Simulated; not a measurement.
## SnS (Fm-3m), clamped-ion strain scan

Theory: DFT PBEsol, scalar-relativistic, plane waves, PAW. Settings: plane waves to 420 eV, k-mesh 8×8×8 (Γ-centred), Gaussian smearing 0.05 eV. No spin polarisation. Energies are free energies at this smearing, counted from the undisturbed cell; pressure is positive in compression.

Reference structure (as given, not relaxed at this level; it stands at -1.8 GPa; this rock-salt form isn't the usual structure):

```yaml
crystal:
  lattice:
    - [0.00000, 2.90000, 2.90000]
    - [2.90000, 0.00000, 2.90000]
    - [2.90000, 2.90000, 0.00000]
  atoms:
    - { symbol: Sn, position: [0.50000, 0.50000, 0.50000] }
    - { symbol: S, position: [0.00000, 0.00000, 0.00000] }
```

The cell is strained by ε times the Voigt pattern (0, 1, 0, 0, 0, 0) (xx, yy, zz, yz, xz, xy; engineering shear) with fractional coordinates fixed.

```csv
ε,ΔE (meV/atom),"stress summed along the pattern (GPa, tension positive)",pressure (GPa),gap on the mesh (eV)
-0.0400,8.4,-5.11,0.9,0.69
-0.0300,2.2,-3.07,0.1,0.69
-0.0200,-1.1,-1.24,-0.6,0.68
-0.0100,-1.7,0.38,-1.2,0.67
0.0000,0.0,1.81,-1.8,0.66
0.0100,3.7,3.07,-2.3,0.65
0.0200,9.3,4.18,-2.8,0.63
0.0300,16.4,5.14,-3.2,0.60
0.0350,20.5,5.56,-3.4,0.58
0.0400,24.8,5.96,-3.5,0.57
```

Cost: 10 runs of about 0.83 core-minutes in all, on Intel Xeon Processor @ 2.50GHz (Skylake/Cascade Lake) (shared hosts).